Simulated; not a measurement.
Clean, relaxed (100) surface of TaN, space group Fm-3m (No. 225) (top face towards +c; atoms held fixed, by place in the list: 1, 2, 3, 4):

```xyz
8
Lattice="3.1088 0.0000 0.0000 0.0000 3.1088 0.0000 0.0000 0.0000 23.5948" Properties=species:S:1:pos:R:3 pbc="T T T"
Ta    0.0000    0.0000    8.5000
N     1.5544    1.5544    8.5000
Ta    1.5544    1.5544   10.6983
N     0.0000    0.0000   10.6983
Ta    0.0000    0.0000   13.0174
N     1.5544    1.5544   12.8932
Ta    1.5544    1.5544   14.9782
N     0.0000    0.0000   15.3410
```

Method: DFT r2SCAN, scalar-relativistic, plane waves, PAW. Cutoff 500 eV; k points 9×9×1 on the computed 8-atom cell (Γ-centred); Gaussian smearing, width 0.10 eV; no spin polarisation. The cell repeats along c with a dipole correction in the vacuum.

H (atom) is adsorbed on the top face, one adsorbate per 9.7 Å², and relaxed from 2 starting sites (fractions of a and b). E_ads counts from the clean slab and the free adsorbate (spin-polarised where it has unpaired electrons); negative means bound. Heights count from the highest slab atom after relaxation. Δφ is the top face's. Δp counts per cell along +c. Bonded neighbours lie within 1.25 times the sum of covalent radii (1.35 for H) and, on that scale, within 12 % of the closest. With the adsorbate the cell is lengthened along c to keep the vacuum.

```json
{"start": "top (N) at (0.00, 0.00)", "ends at": "(0.00, 0.00), 1 bonded neighbour (N), largest slab move 0.6 Å", "E_ads (eV)": "-1.93", "height (Å)": "1.03", "shortest contact": "H–N 1.03 Å", "Δφ (eV)": "-1.12", "Δp (e·Å)": "+0.048"}
{"start": "hollow (N-N) at (0.00, 0.50)", "ends at": "(0.00, 0.50), 2 bonded neighbours (Ta)", "E_ads (eV)": "-2.11", "height (Å)": "1.31", "shortest contact": "H–Ta 2.03 Å", "Δφ (eV)": "+1.97", "Δp (e·Å)": "-0.113"}
```

Among the sites tried, the lowest end comes from the hollow (N-N) at (0.00, 0.50) start; other sites may lie lower.

Each end is the local minimum or symmetric point that its start leads to. The slab is only 6.6 Å thick, so the energies aren't converged with thickness.

For at least one of the starts the bottom face's work function also shifts by over 0.1 eV: the slab is too thin to screen the adsorbate, so the work functions aren't converged with thickness.

Spin polarisation was left out, and a magnetic state may lie lower.

The reference crystal is the rock-salt form of TaN, which isn't its usual structure.

Cost: 3 runs of about 7.3 core-minutes in all, on AMD EPYC 9R45 (Zen 5) (shared hosts).